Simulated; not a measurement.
**Two inputs for Be₄Si₂H₂O₉**

Cell: an entry of the Crystallography Open Database (COD), its atoms then relaxed with PBE in this cell.

Space group Cmc2_1 (No. 36); a = 8.7135, b = 15.2680, c = 4.5683 Å.

| site | Wyckoff | site symmetry | x | y | z |
| --- | --- | --- | --- | --- | --- |
| Be1 | 8b | 1 | 0.8285 | 0.0535 | 0.8443 |
| Be5 | 8b | 1 | 0.6730 | 0.2209 | 0.8495 |
| Si | 8b | 1 | 0.6747 | 0.1136 | 0.3481 |
| H13 | 4a | m.. | 0.5000 | 0.6984 | 0.5682 |
| H15 | 4a | m.. | 0.5000 | 0.3651 | 0.5560 |
| O17 | 8b | 1 | 0.7081 | 0.1242 | 0.9972 |
| O21 | 8b | 1 | 0.7938 | 0.0428 | 0.4936 |
| O25 | 8b | 1 | 0.7049 | 0.2098 | 0.4988 |
| O29 | 4a | m.. | 0.5000 | 0.0818 | 0.4139 |
| O31 | 4a | m.. | 0.5000 | 0.2583 | 0.9110 |
| O33 | 4a | m.. | 0.5000 | 0.5914 | 0.8998 |

One atom of each set is listed; the run and its k-mesh use a cell of 34 atoms with edges of 8.79, 8.79, 4.57 Å.

Reference run. Level of theory: DFT, PBE, plane waves and PAW, scalar-relativistic, 420 eV cutoff, Γ-centred 3×3×5 k-points, Fermi–Dirac smearing 0.02 eV.

Task: The input is changed as follows: `total_charge`: not typed → -1. What happens to V_zz (10²¹ V/m²) and η?

Result: 

| site | V_zz reference | η reference | V_zz changed | η changed |
| --- | --- | --- | --- | --- |
| Be1 | -0.20 | 0.52 | -0.21 | 0.47 |
| Be5 | -0.15 | 0.57 | -0.16 | 0.53 |
| Si | 0.45 | 0.45 | 0.44 | 0.48 |
| H13 | 3.87 | 0.08 | 3.81 | 0.09 |
| H15 | 3.96 | 0.08 | 3.88 | 0.09 |
| O17 | -6.46 | 0.69 | -6.39 | 0.67 |
| O21 | -6.27 | 0.80 | -6.23 | 0.77 |
| O25 | -6.13 | 0.75 | -6.15 | 0.73 |
| O29 | 8.82 | 0.25 | 8.75 | 0.23 |
| O31 | 11.36 | 0.59 | 10.88 | 0.62 |
| O33 | 11.66 | 0.57 | 11.06 | 0.61 |

The largest change of V_zz is on O33, from 11.66 to 11.06. In per cent, |V_zz| changes by -2 on H, -5 to 0 on O (all sites that start above 2). The changed cell holds a charge of -1 on a uniform background, so it isn't the neutral crystal. It has an odd number of electrons and no spin polarisation, so the extra carrier is shared by both spins and spread out, where a real one carries spin and can localise. At these positions, which the reference run relaxed to, the changed run has forces up to 0.6 eV/Å, so its atoms aren't at their own equilibrium. The gap no longer holds the Fermi energy in the changed run, so its gradients also hang on the k-mesh and the smearing.

Timing: of two timed runs behind this (inputs of 34 atoms), the shorter took 47 s of wall time and the longer 2.7 min, on one thread of Intel Xeon Platinum 8488C (Sapphire Rapids). Launch command: `dft run input.yaml --threads 1 --pin off --max-ram 3072MiB --backend cpu --events-out ev --progress --plain --runs-dir out`. The hosts were shared, and the program was a development build.
